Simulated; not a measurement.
Crystal: NiPt.

```xyz
2
Lattice="2.7099 0.0000 0.0000 0.0000 2.7099 0.0000 0.0000 0.0000 3.5783" Properties=species:S:1:pos:R:3 pbc="T T T"
Pt    0.0000    0.0000    0.0000
Ni    1.3550    1.3550    1.7892
```

The cell comes from a database or a generator and needn't be the stable form of this composition.

Program: an electronic-structure code. Alike in all runs: task single point; level PBEsol; potentials or basis built-in PAW; spin collinear, ferromagnetic start; cell as given; k mesh 8 × 8 × 6; cutoff (eV) 420; smearing fermi-dirac 0.05 eV.

Problem. Order these runs on this cell by their pressure, lowest first.
A. fixed moment (μB) 0.5
B. fixed moment (μB) 1.5
C. fixed moment (μB) 2.0

Solution. A (-6.8 GPa), B (-4.0 GPa), C (-1.4 GPa).

Caveats: the total moment is fixed, so each spin has its own Fermi level; the PAW data sets come from PBE, with cores solved anew for the run's functional, which leaves a small shift of forces and pressure; the thresholds are loose for stress.

Cost: 3 timed runs behind this (PBEsol single point; inputs of 2 atoms) took 2.8 to 3.5 s of wall time each, on 2 threads of Arm Neoverse V1. The hosts were shared with other jobs. The program was a development build.
